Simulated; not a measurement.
# YHg: the effect of strain

The system is YHg.

```
Hg Y
1.0
     3.60640    0.00000    0.00000
     0.00000    3.60640    0.00000
     0.00000    0.00000    3.68000
Hg Y
1 1
Direct
  0.00000 0.00000 0.00000
  0.50000 0.50000 0.50000
```

The cell isn't the ideal one: strained by -2 %.

Alike in all runs:

| Quantity | Value |
| --- | --- |
| Program | unnamed code |
| Task | single point |
| Functional | PBE |
| Potentials or basis | built-in PAW |
| Cutoff | 420 eV (not typed: the program's choice for these potentials) |
| k mesh | 7 × 7 × 7 |
| Occupations | fermi-dirac, width 0.05 eV |
| Spin | no spin polarisation |

| strain | pressure (GPa) |
| --- | --- |
| -0.02 | 6.1 |
| -0.01 | 4.3 |
| 0.01 | ? |

Question: What does the run with strain 0.01 give?

Answer: Pressure 1.2 GPa.

Time and hardware: 3 timed runs behind this (PBE single point; inputs of 2 atoms) took 1.1 to 1.5 s of wall time each, on 2 threads of Arm Neoverse V1. The hosts were shared, so the times are rough. The program was a development build.
